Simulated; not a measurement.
Input and command of a calculation (plane waves; scalar-relativistic PAW potentials unless the input names others):

```yaml
crystal:
  lattice:
    - [1.4126947157, 0.8156196744, 4.7826511304]
    - [-1.4126947157, 0.8156196744, 4.7826511304]
    - [0.0, -1.6312393488, 4.7826511304]
  atoms:
    - { symbol: Li, position: [0.0, 0.0, 0.0] }
    - { symbol: Al, position: [0.5, 0.5, 0.5] }
    - { symbol: O, position: [0.2384112909, 0.2384112909, 0.2384112909] }
    - { symbol: O, position: [0.7615887091, 0.7615887091, 0.7615887091] }
basis:
  ecutwfc: 420
kpoints:
  mp_grid: { grid: [9, 9, 9] }
hamiltonian:
  xc: pbe
scf:
  max_iter: 80
output:
  forces: true
  eigenvalues: true
  stress: true
```

```bash
dft run input.yaml --threads 4 --pin off --max-ram 9216MiB --backend cpu --events-out ev --progress --plain --runs-dir out
```

Q: What is wrong with this input?

A: The program refuses it, because of no occupation method (scf.occupations: {"method": "gaussian", "width": 0.02} → not typed). With the sound run's settings it is accepted.

Abridged log:
```
Error: YAML parse error: `scf.occupations.method` is required: fixed only where the cell keeps a band gap throughout the run, explicit beside scf.occupations.values (under evaluate: without them), else a smearing such as fermi_dirac (scf.occupations.width is optional; its entry in the input reference gives the default)
```